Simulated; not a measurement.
Input, command and steps of a relaxation.

```yaml
crystal:
  lattice:
    - [3.9736345234, 0.0, 0.0]
    - [0.0, 3.9736345234, 0.0]
    - [0.0, 0.0, 4.1183423353]
  atoms:
    - { symbol: Ba, position: [0.0, 0.0, 0.0] }
    - { symbol: Fe, position: [0.5, 0.5, 0.5], spin: 4.39 }
    - { symbol: O, position: [0.5, 0.0, 0.5], spin: 0.28 }
    - { symbol: O, position: [0.0, 0.5, 0.5], spin: 0.28 }
    - { symbol: F, position: [0.5, 0.5, 0.0] }
basis:
  ecutwfc: 420
kpoints:
  mp_grid: { grid: [10, 10, 8] }
hamiltonian:
  xc: pbe
  hubbard: { sites: [{ species: Fe, l: d, u_eff: 5.3 }] }
scf:
  occupations: { method: gaussian, width: 0.01 }
output:
  forces: true
  stress: true
  eigenvalues: true
  populations: true
magnetization:
  spin_polarized: true
relax:
  adjacent_minimum: "off"
  f_tol: 0.01
  max_steps: 30
  cell: { stress_tol: 0.1, fix: [volume] }
```

```bash
dft run input.yaml --threads 2 --pin off --max-ram 5120MiB --backend cpu --events-out ev --progress --plain --runs-dir out
```

Computed with DFT PBE+U, scalar-relativistic, plane waves, PAW.

The volume is held at 0.94 times that of the relaxed cell.

Of 4 frames 3 are shown, positions in Å and forces in eV/Å; the SCF threshold varies from step to step. Steps run on the plane waves of an earlier cell, with a Pulay correction in the pressure. The basis is chosen afresh for the last frame, the zero of the energies, and at times for earlier ones too; energy and pressure step there, also at an unchanged geometry.

```xyz
5
Lattice="3.9736 0.0000 0.0000 0.0000 3.9736 0.0000 0.0000 0.0000 4.1183" Properties=species:S:1:pos:R:3:forces:R:3 pbc="T T T" step=1 free_energy_over_end_meV_per_atom=0.06 pressure_GPa=8.32
Ba    0.0000    0.0000    0.0000    0.0000    0.0000    0.0000
Fe    1.9868    1.9868    2.0592    0.0000    0.0000    0.0000
O     1.9868    0.0000    2.0592    0.0000    0.0000    0.0000
O     0.0000    1.9868    2.0592    0.0000    0.0000    0.0000
F     1.9868    1.9868    0.0000    0.0000    0.0000    0.0000
5
Lattice="3.9756 0.0000 0.0000 0.0000 3.9756 0.0000 0.0000 0.0000 4.1143" Properties=species:S:1:pos:R:3:forces:R:3 pbc="T T T" step=2 free_energy_over_end_meV_per_atom=0.03 pressure_GPa=8.29
Ba    0.0000    0.0000    0.0000    0.0000    0.0000    0.0000
Fe    1.9878    1.9878    2.0571    0.0000    0.0000    0.0000
O     1.9878    0.0000    2.0571    0.0000    0.0000    0.0000
O     0.0000    1.9878    2.0571    0.0000    0.0000    0.0000
F     1.9878    1.9878    0.0000    0.0000    0.0000    0.0000
5
Lattice="3.9781 0.0000 0.0000 0.0000 3.9781 0.0000 0.0000 0.0000 4.1092" Properties=species:S:1:pos:R:3:forces:R:3 pbc="T T T" step=4 free_energy_over_end_meV_per_atom=0.00 pressure_GPa=8.31
Ba    0.0000    0.0000    0.0000    0.0000    0.0000    0.0000
Fe    1.9890    1.9890    2.0546    0.0000    0.0000    0.0000
O     1.9890    0.0000    2.0546    0.0000    0.0000    0.0000
O     0.0000    1.9890    2.0546    0.0000    0.0000    0.0000
F     1.9890    1.9890    0.0000    0.0000    0.0000    0.0000
```

Time: 74 s on 2 threads of Arm Neoverse V2, with other jobs on the host, peak memory 0.74 GiB.

The state reached may not be the lowest one. Spin-orbit coupling is left out, which matters for the bands of heavy elements. The cell holds one magnetic atom, so it can only be ferromagnetic; an antiferromagnetic order may lie lower. The smearing is narrow for a metal on this mesh.